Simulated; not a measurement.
Runs of the program on BaS. It takes space group Fm-3m (No. 225, cubic). Conventional cell: a = 6.388 Å, b = 6.388 Å, c = 6.388 Å, α = 90.00°, β = 90.00°, γ = 90.00°. Around Ba (site symmetry m-3m) lie 6 S at 3.19 Å. S (site symmetry m-3m) is surrounded by 6 Ba at 3.19 Å.

```csv
task,level,cell,smearing,gap on the mesh (eV),pressure (GPa),relaxed volume (Å³/atom)
relaxation of cell and atoms,PBEsol+D3(BJ),relaxed,fermi-dirac 0.05 eV,2.03,0.0,30.63
single point,PBE,as given,gaussian 0.03 eV,2.26,0.8,-
relaxation of cell and atoms,revPBE+D4,relaxed,fermi-dirac 0.05 eV,2.38,0.0,32.72
relaxation of cell and atoms,PBEsol+D4,relaxed,fermi-dirac 0.05 eV,2.07,0.0,31.21
relaxation of cell and atoms,RPBE+D4,relaxed,fermi-dirac 0.05 eV,2.43,0.0,32.94
relaxation of cell and atoms,BLYP+D3(BJ),relaxed,fermi-dirac 0.05 eV,2.34,0.0,32.40
relaxation of cell and atoms,revPBE+D3(BJ),relaxed,fermi-dirac 0.05 eV,(b),0.0,32.14
relaxation of cell and atoms,RPBE+D3(BJ),relaxed,fermi-dirac 0.05 eV,1.82,0.0,25.97
single point,PBE,as given,gaussian 0.029 eV,2.26,0.8,-
relaxation of cell and atoms,BLYP+D4,relaxed,fermi-dirac 0.05 eV,(a),0.0,(c)
```

Alike in all rows: potentials or basis built-in PAW; no spin polarisation; k mesh 7 × 7 × 7; cutoff (eV) 420.

Problem. Fill in the values left out.

Solution. (a) 2.37; (b) 2.35; (c) 33.18.

Caveats: odd divisions of the mesh miss points on the zone boundary, where band edges often lie, so the gap on the mesh can be too wide; spin-orbit coupling is left out, which moves the levels of the heavy elements; the plane-wave basis is chosen anew once the cell has moved, so the energies of steps on either side of that aren't comparable (some runs); the PAW data sets come from PBE, with cores solved anew for the run's functional, which leaves a small shift of forces and pressure (some runs); the volume moved by over 15 % (some runs); the volume moved by -20 % from the deposited cell, more than functionals usually miss (some runs).

A k mesh can miss the band edges, and the runs leave out spin-orbit coupling on Ba.

Cost: 10 timed runs behind this (inputs of 2 atoms) took 0.61 to 3.1 s of wall time each (median 2.2 s), on 2 threads of Intel Xeon Platinum 8488C (Sapphire Rapids). Among them: PBE single point (2 runs), 0.61 to 0.75 s each; BLYP+D4 cell relaxation, 2 s; BLYP+D3(BJ) cell relaxation, 2.1 s; PBEsol+D3(BJ) cell relaxation, 2.3 s; PBEsol+D4 cell relaxation, 2.7 s; RPBE+D3(BJ) cell relaxation, 3.1 s. Launch command: `dft run input.yaml --threads 2 --pin off --max-ram 5632MiB --backend cpu --events-out ev --progress --plain --runs-dir out`. The times give a sense of scale, and aren't a controlled comparison. The hosts were shared, and the program was a development build.
